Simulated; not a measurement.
Method: DFT PBE, scalar-relativistic, plane waves, PAW, and for the lanthanide a 4f-in-core norm-conserving potential. All cells share a 690 eV cutoff and Γ-centred k meshes spaced at most about 0.3 Å⁻¹ (about 0.25 or finer for metals, 2π included). No spin polarisation.

Temperature and zero-point effects are left out.

Two relaxed structures of TbGa₂:

A. Space group P6/mmm (No. 191), hexagonal, a = 4.221 Å, c = 4.093 Å. Around Tb lie 12 Ga at 3.18 Å and 8 Tb at 4.09–4.22 Å; around Ga lie 3 Ga at 2.44 Å and 6 Tb at 3.18 Å.

B. Space group R-3m (No. 166), trigonal, a = 3.973 Å, c = 15.855 Å. Tb has 6 Ga at 3.06 Å, 2 Ga at 3.26 Å and 6 Tb at 3.97 Å; around Ga lie 3 Ga at 2.60 Å, 3 Tb at 3.06 Å and 1 Tb at 3.26 Å.

Question: Which would you expect to be lower, and how large is the difference?

Answer: A is lower, by 0.32 eV/atom. A has the AlB2 type, space group P6/mmm (No. 191), 21.0 Å³/atom and no gap on its mesh; B has space group R-3m (No. 166), 24.1 Å³/atom and no gap. Counting all near atoms (those within 1.25 times the shortest distance at each site; a plus sign parts nearer from farther groups), A has Tb 12, Ga 3 and B has Tb 8, Ga 3+3. The denser one is the lower, and pressure would at first widen the difference. Origin: A, reached from a cell as deposited in COD, among other starts; B, invented.

Cells relaxed within their symmetry can be saddle points.

The lanthanide is trivalent by construction, without f bands, f moments or other valences.
